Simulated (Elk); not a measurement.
# TlBr (Pm-3m), band masses on short lines: input and output

Level of theory: LDA, all-electron APW+lo in Elk 11.2.3 with local patches, scalar-relativistic.

The folder already holds the converged ground state and the states on this k mesh.

The species files are Elk's own with the sphere radii set to Tl 2.8, Br 2.4 bohr. The input shows the first of 4 lines; each takes a call.

Command line:

```sh
OMP_NUM_THREADS=1 elk
```

Input:

```
tasks
  20

xctype
  3

rgkmax
  7.5

gmaxvr
  14.0

lmaxapw
  9

lmaxo
  7

lmaxi
  2

nrmtscf
  1.5

lradstp
  4

nempty
  25

epspot
  1e-06

epsengy
  0.0001

maxscl
  150

swidth
  0.001

lorbcnd
  .true.

nxlo
  3

sppath
  './'

avec
  7.52110997601 0.00000000000 0.00000000000
  0.00000000000 7.52110997601 0.00000000000
  0.00000000000 0.00000000000 7.52110997601

atoms
  2
  'Tl.in'
  1
  0.000000000000 0.000000000000 0.000000000000   0.000 0.000 0.000
  'Br.in'
  1
  0.500000000000 0.500000000000 0.500000000000   0.000 0.000 0.000

ngridk
  12 12 12

plot1d
  2 9
  0.4746625331 0.0000000000 0.0000000000
  0.5253374669 0.0000000000 0.0000000000
```

The program printed:

```
| Elk code version 11.2.3 started |

| Current task : 20 |

Info(bandstr):
 Band structure plot written to BAND.OUT

 Fermi energy is at zero in plot

 Vertex location lines written to BANDLINES.OUT

| Elk code stopped |
```

The tasks finished; they iterate nothing.

### Masses along directions

Band masses of an insulating crystal from even polynomial fits to Kohn-Sham levels on short lines through the extrema on the k mesh (which needn't be the exact edges), negative for holes, branches counted from there; Cartesian axes as in the input.

| Quantity | Value |
| --- | --- |
| Band gap | 1.676 eV |

```csv
side,k a (r.l.u.),k b (r.l.u.),k c (r.l.u.),direction,number,level from edge (eV),band mass (mₑ)
valence,0.5,0,0,100,3,-0.759,-1.64
valence,0.5,0,0,100,2,-0.759,-1.64
valence,0.5,0,0,100,1,0,-0.234
conduction,0.5,0,0,100,1,0,0.151
valence,0.5,0,0,001,3,-0.759,-0.225
valence,0.5,0,0,001,2,-0.759,11.5
valence,0.5,0,0,001,1,0,-0.462
conduction,0.5,0,0,001,1,0,0.21
valence,0.5,0,0,110,3,-0.759,-0.396
valence,0.5,0,0,110,2,-0.759,-3.81
valence,0.5,0,0,110,1,0,-0.311
conduction,0.5,0,0,110,1,0,0.176
valence,0.5,0,0,111,3,-0.759,-0.386
valence,0.5,0,0,111,2,-0.759,-1.39
valence,0.5,0,0,111,1,0,-0.349
conduction,0.5,0,0,111,1,0,0.186
```

Keep in mind: no spin-orbit coupling on heavy atoms; two errors of opposite sign act on the gap: semilocal levels put it low, and leaving out spin-orbit coupling puts it high by tenths of an eV; this read-out of Elk was held against a second program or published values on a few crystals only.

Cost: 11 s on 1 thread of Arm Neoverse V1 (shared host), peak memory 0.06 GiB.
